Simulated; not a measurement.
# A series in volume scale on ScAs

All results are calculated. Periodic Kohn-Sham DFT of a crystal at fixed atoms, scaled to volume_scale times the given cell; pressure positive in compression, energy less spherical unpolarised free atoms, largest_vzz the field gradient of largest size among the nuclei.

The cell before it is scaled or strained (space group Fm-3m, No. 225):
```
ScAs
1.0
      0.0000     2.7411     2.7411
      2.7411     0.0000     2.7411
      2.7411     2.7411     0.0000
Sc As
1 1
Direct
  0.00000 0.00000 0.00000
  0.50000 0.50000 0.50000
```

Settings of every row: method all-electron LAPW; functional PBEsol; relativity scalar; k mesh 10x10x10; filling fermi-dirac; smearing width 0.05 eV; basis error target 0.5 meV/atom; nucleus gaussian.

Atom start moment: 0 on all atoms.

Limits: the cell comes from a prototype or a list of computed structures and needn't be the stable phase.

| row | volume scale | V (Å³/atom) | pressure (GPa) | energy less free atoms (eV/atom) |
| --- | --- | --- | --- | --- |
| 1 | 0.9405 | 19.37 | 2.074 | -6.4302 |
| 2 | 0.98 | 20.184 | -1.747 | -6.4307 |
| 3 | 1 | 20.596 | -3.403 | -6.4241 |
| 4 | 1.02 | 21.008 | -4.896 | -6.4134 |
| 5 | 1.06 | 21.831 | ? | ? |

Question: what pressure and energy less free atoms should row 5 give?

Worked fit of pressure. Take u = (V_r/V)^(2/3) − 1 with V_r = 20.39 Å³ an atom, which is twice the finite (Eulerian) strain; such expansions in the strain, on which the Birch-Murnaghan equation of state is built, carry the rest volume and the bulk modulus. The shown rows have u = 0.0348, 0.00679, -0.00668, -0.01971. Least squares give pressure = −2.5965 + 123 × u + 322.02 × u² GPa; a straight line predicts inner rows, each left out in turn, worse (root mean square 0.15 against 0.0015 GPa). The rows lie off it by 0.000, -0.001, 0.001, 0.000. The pressure vanishes at u = 0.0201, or V = 19.79 Å³ an atom, and there the bulk modulus at fixed shape and fractions is B = −V dP/dV = (2/3)(1 + u) dP/du = 92.4 GPa. The withheld row has u = -0.0445, so the fit gives −2.5965 + 123 × (-0.0445) + 322.02 × (-0.0445)² = -7.432 GPa.

The calculation gave -7.455 GPa. The fit lies 0.023 GPa (0.24 % of the column's range) above it; its largest miss of a shown row is 0.001 GPa. This row lies beyond the range of the fit.

Worked fit of energy less free atoms. Take u = (V_r/V)^(2/3) − 1 with V_r = 20.39 Å³ an atom, which is twice the finite (Eulerian) strain; such expansions in the strain, on which the Birch-Murnaghan equation of state is built, carry the rest volume and the bulk modulus. The shown rows have u = 0.0348, 0.00679, -0.00668, -0.01971. Least squares give energy less free atoms = −6.42793 − 0.4939 × u + 12.32 × u² eV/atom; a straight line predicts inner rows, each left out in turn, worse (root mean square 0.0056 against 4.1e-05 eV/atom). All shown rows lie on it to the printed digit. Its lowest point lies at u = 0.0200, or V = 19.79 Å³ an atom, and the curvature there gives the bulk modulus at fixed shape and fractions, B = (4/9)(1 + u)² E″(u)/V = 92.2 GPa. The withheld row has u = -0.0445, so the fit gives −6.42793 − 0.4939 × (-0.0445) + 12.32 × (-0.0445)² = -6.3816 eV/atom.

The calculation gave -6.3814 eV/atom. The fit lies 0.0002 eV/atom (0.41 % of the column's range) below it; its largest miss of a shown row is 0.0000 eV/atom. This row lies beyond the range of the fit.

Cost: 5 timed runs behind this (inputs of 2 atoms) took 5.5 to 10 s of wall time each (median 5.9 s), on one thread (processor not recorded). Launch command: `dft run input.yaml --threads 1 --pin off --max-ram 2048MiB --backend cpu --events-out ev --progress --plain --runs-dir out`. The program was a development build.
